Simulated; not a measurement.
## GaN: Y on a Ga site

Computed with a plane-wave PAW code (scalar-relativistic, PAW set soft_2): PBE, no spin polarisation, 420 eV cutoff, k-mesh 2×2×2 shifted by half a step.

The relaxed host crystal (Kohn–Sham gap 1.71 eV):

```
CELL_PARAMETERS angstrom
3.21836 0.00000 0.00000
-1.60918 2.78718 0.00000
0.00000 0.00000 5.24311
ATOMIC_POSITIONS crystal
Ga 0.66667 0.33333 0.49913
Ga 0.33333 0.66667 0.99913
N 0.66667 0.33333 0.87587
N 0.33333 0.66667 0.37587
```

Supercell of 36 atoms, rows of the matrix [[2,1,1],[-1,1,1],[-1,-2,1]] times the cell vectors; Y on a Ga site at (0.667, 0.333, 0.499) in fractions of the cell above. Atoms are relaxed at the host's cell.

Distances from the Y atom (Å), by shell of the perfect crystal:

```csv
shell,perfect crystal,"relaxed, charge 0"
4 N,1.97,2.18 (2.18 to 2.20)
12 Ga,3.22,3.26 (3.25 to 3.28)
1 N,3.27,3.23
```

```csv
charge,gap of the cell on the mesh (eV),carriers
0,3.16,none in the bands
```

On this mesh the host's own supercell has a gap of 3.09 eV.

Formation energy of the neutral defect: -0.89 eV, taking atoms from and to the elements' standard states (no corrections for gases), so it belongs to those chemical potentials alone.

A negative value doesn't mean that the atoms enter by themselves: with the elements as reservoirs, compounds of them would form first.

Caveats: semilocal functionals make gaps too small, which shifts levels too; small supercell, so energies and levels can be off by tenths of an eV; the atoms kept the symmetry of the start, so a distorted state could lie lower.

Run times: 4 of the runs behind this (inputs of 4 to 36 atoms) needed 1.8 to 32 s of wall time each, on 8 threads of Arm Neoverse V1. For example: PBE single point (36 atoms), 4.1 s; PBE cell relaxation (4 atoms), 6.5 s; PBE relaxation (36 atoms), 32 s. The times give a sense of scale, and aren't a controlled comparison. The machines were shared, and the program was a development build.
